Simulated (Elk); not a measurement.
Compton profiles of MgRh (Pm-3m)

```yaml
crystal:
  lattice:
    - [3.09920, 0.00000, 0.00000]
    - [0.00000, 3.09920, 0.00000]
    - [0.00000, 0.00000, 3.09920]
  atoms:
    - { symbol: Mg, position: [0.00000, 0.00000, 0.00000] }
    - { symbol: Rh, position: [0.50000, 0.50000, 0.50000] }
```

Conventional cell: a = 3.099 Å, b = 3.099 Å, c = 3.099 Å, α = 90.00°, β = 90.00°, γ = 90.00°. Around Mg (atom 1) lie 8 Rh at 2.68 Å. Rh (atom 2) is surrounded by 8 Mg at 2.68 Å.

Computed, not measured; unless marked otherwise by LDA, all-electron APW+lo in Elk 11.2.3 with local patches, scalar-relativistic. k mesh 10×10×10, Fermi-Dirac smearing of 0.027 eV, RKmax 7.5. Cell and positions are as listed in the database, not relaxed.

The momentum density of the 27 electrons in bands (cores left out) is summed up to 8 bohr⁻¹ and integrated over planes: J(p) = ∬ ρ(p) d²p⊥, in electrons a cell per bohr⁻¹, impulse approximation, no correlation correction.

**Question.** What are the directional profiles (Cartesian directions)?

**Answer.** 

| p (bohr⁻¹) | J[100] | J[110] | J[111] |
| --- | --- | --- | --- |
| 0.00 | 8.790 | 8.818 | 9.001 |
| 0.25 | 8.534 | 8.647 | 8.638 |
| 0.50 | 7.404 | 7.672 | 7.652 |
| 0.75 | 6.516 | 6.419 | 6.425 |
| 1.00 | 5.632 | 5.386 | 5.330 |
| 1.25 | 4.470 | 4.345 | 4.346 |
| 1.50 | 3.282 | 3.364 | 3.398 |
| 1.75 | 2.497 | 2.640 | 2.626 |
| 2.00 | 2.065 | 2.011 | 1.967 |
| 2.25 | 1.596 | 1.502 | 1.510 |
| 2.50 | 1.168 | 1.150 | 1.158 |
| 2.75 | 0.801 | 0.869 | 0.883 |
| 3.00 | 0.652 | 0.652 | 0.664 |
| 3.25 | 0.520 | 0.511 | 0.502 |
| 3.50 | 0.409 | 0.406 | 0.399 |
| 3.75 | 0.313 | 0.324 | 0.327 |
| 4.00 | 0.265 | 0.267 | 0.270 |

**Question.** How many electrons have |p| along the first direction under 4 bohr⁻¹?

**Answer.** Twice the area under J[100] is 25.19 (the cutoff trims the planes, and the coarse grid in p adds an error of a per cent or so) of 27; the rest lies at higher momentum, in the tails that orthogonality to the cores and any tightly bound shells give, or beyond the cutoff.

Caveats: this read-out of Elk was held against a second program or published values on a few crystals only; momentum cutoff trims the tails of tight shells; anisotropy of a metal carries mesh noise.

The Elk run behind this (2 atoms in its input, one SCF iteration) needed 61 s of wall time on one thread of Arm Neoverse V1. Launch command: `OMP_NUM_THREADS=1 elk`. The host was shared with other jobs.
